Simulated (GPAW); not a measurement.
The system is TlI.

```
Tl I
1.0
     4.19800    0.00000    0.00000
     0.00000    4.19800    0.00000
     0.00000    0.00000    4.19800
Tl I
1 1
Direct
  0.00000 0.00000 0.00000
  0.50000 0.50000 0.50000
```

- Program: GPAW 26.7.0
- Task: relaxation of cell and atoms
- Functional: PBEsol
- Dispersion: D4
- Potentials or basis: PAW data sets generated in the run's folder for this functional
- Cutoff: 600 eV
- Basis: pw
- k mesh: 6 × 6 × 6
- Occupations: fermi-dirac, width 0.05 eV
- Spin: no spin polarisation

At the start: pressure 0.2 GPa; volume 36.99 Å³/atom.

**Question.** How do energy, volume and symmetry change on relaxing?

**Answer.** Over 7 steps the energy falls by 2.2 meV/atom and the volume is 37.75 Å³/atom (+2.0 %); space group Pm-3m (No. 221, to 0.05 Å).

The path:
```
step  energy change (eV)  largest force (eV/Å)  pressure (GPa)  volume (Å³)
   1              0.0000                0.0000            0.15        73.98
   2             -0.0001                0.0000            0.22        74.04
   3             -0.0004                0.0000            0.42        74.22
   4             -0.0018                0.0000            0.68        74.61
   5             -0.0044                0.0000           -0.22        75.64
   6             -0.0044                0.0000            0.17        75.38
   7             -0.0045                0.0000            0.01        75.49
```

Final structure:
```yaml
crystal:
  lattice:
    - [4.22637, 0.00000, 0.00000]
    - [0.00000, 4.22637, 0.00000]
    - [0.00000, 0.00000, 4.22637]
  atoms:
    - { symbol: Tl, position: [0.00000, 0.00000, 0.00000] }
    - { symbol: I, position: [0.50000, 0.50000, 0.50000] }
```

Caveat: the real-space grid changes only in steps as the cell moves.

Run time: the PBEsol+D4 cell relaxation behind this (2 atoms in its input) took 96 s (wall time) on one thread of Arm Neoverse V1. The host was shared with other jobs.
